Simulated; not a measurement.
# OF2, one structure, two calculations

Cell: a Materials Project structure (computed, not necessarily an observed phase), taken as it stands.

Space group Pnma (No. 62); a = 9.5808, b = 3.1498, c = 5.4113 Å.

```csv
site,Wyckoff,site symmetry,x,y,z
O,4c,.m.,0.3804,0.2500,0.9190
F5,4c,.m.,0.9532,0.2500,0.8091
F9,4c,.m.,0.2383,0.2500,0.8479
```

One atom of each set is listed.

First run. Computed with an electronic-structure code: DFT, PBE, plane waves and PAW, scalar-relativistic, 420 eV cutoff, Γ-centred 4×10×6 k-points, Fermi–Dirac smearing 0.05 eV.

```json
{"site": "O", "V_zz (10²¹ V/m²)": "-45.9", "η": "0.28"}
{"site": "F5", "V_zz (10²¹ V/m²)": "47.5", "η": "0.17"}
{"site": "F9", "V_zz (10²¹ V/m²)": "47.6", "η": "0.17"}
```

Second run. The same atoms and settings, except that the functional is r2SCAN and the cutoff is 500 eV.

Task: What does the second run give?

Result: 

```json
{"site": "O", "V_zz": "-47.3", "η": "0.28", "change of V_zz": "-1.39"}
{"site": "F5", "V_zz": "49.3", "η": "0.15", "change of V_zz": "+1.82"}
{"site": "F9", "V_zz": "49.4", "η": "0.15", "change of V_zz": "+1.80"}
```

The largest change of V_zz is on F5, from 47.5 to 49.3. In per cent, |V_zz| changes by +3 on O, +4 on F (all sites that start above 0.5).

For the second run: The largest force is 0.6 eV/Å, so the atoms aren't at the calculated equilibrium and relaxing them would move these values.

Time and hardware: of two timed runs behind this (inputs of 12 atoms), the shorter took 45 s of wall time and the longer 92 s, on one thread of Arm Neoverse V1. Launch command: `dft run input.yaml --threads 1 --pin off --max-ram 2560MiB --backend cpu --events-out ev --progress --plain --runs-dir out`. The hosts were shared, so the times are rough. The program was a development build.
